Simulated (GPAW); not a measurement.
Wanted: an ASE script for a GPAW 26.7.0 run.

```
Task                : single point
Functional          : PBE
Potentials or basis : GPAW PAW data sets (gpaw-data 1.2.1)
Cutoff              : 600 eV
Basis               : pw
k mesh              : 9 × 9 × 9
Occupations         : gaussian, width 0.021 eV
Spin                : no spin polarisation
Maxiter             : 150
```

Crystal: ZrS.

```
CELL_PARAMETERS angstrom
0.00000 2.62500 2.62500
2.62500 0.00000 2.62500
2.62500 2.62500 0.00000
ATOMIC_POSITIONS crystal
Zr 0.00000 0.00000 0.00000
S 0.50000 0.50000 0.50000
```

The input as run:

run.py

```python
from ase import Atoms
from ase.dft.bandgap import bandgap
from ase.io import write
from ase.units import GPa
from gpaw import GPAW, PW

atoms = Atoms(['Zr', 'S'],
              cell=[[0.0, 2.625, 2.625],
                    [2.625, 0.0, 2.625],
                    [2.625, 2.625, 0.0]],
              scaled_positions=[[0.0, 0.0, 0.0],
                                [0.5, 0.5, 0.5]],
              pbc=True)

calc = GPAW(mode=PW(600),
            xc='PBE',
            kpts={'size': (9, 9, 9), 'gamma': True},
            occupations={'name': 'methfessel-paxton', 'order': 0, 'width': 0.020999999999999998},
            nbands=19,
            convergence={'density': 1e-05, 'energy': 1e-05},
            maxiter=150,
            txt='gpaw.txt')
atoms.calc = calc
energy = atoms.get_potential_energy()
forces = atoms.get_forces()
stress = atoms.get_stress()
calc.write('gs.gpw')
write('result.traj', atoms)
print(f'Energy: {energy:.6f} eV')
print('Forces (eV/A):')
print(forces.round(4))
print('Stress (GPa):', (stress / GPa).round(3))
print('Fermi level:', round(calc.get_fermi_level(), 4), 'eV')
print(f'Gap: {bandgap(calc)[0]:.4f} eV, direct: {bandgap(calc, direct=True)[0]:.4f} eV')
```

Potentials or basis: GPAW PAW data sets (gpaw-data 1.2.1), pw.

The run is started by

```console
$ OMP_NUM_THREADS=1 python run.py
```

Results of the run:

```json
{
 "Pressure": "-2.3 GPa",
 "Band gap on the k mesh": "none (metal or under the smearing width)"
}
```

Run time: 14 s on 1 thread of Arm Neoverse V2 (shared host), peak memory 0.15 GiB.
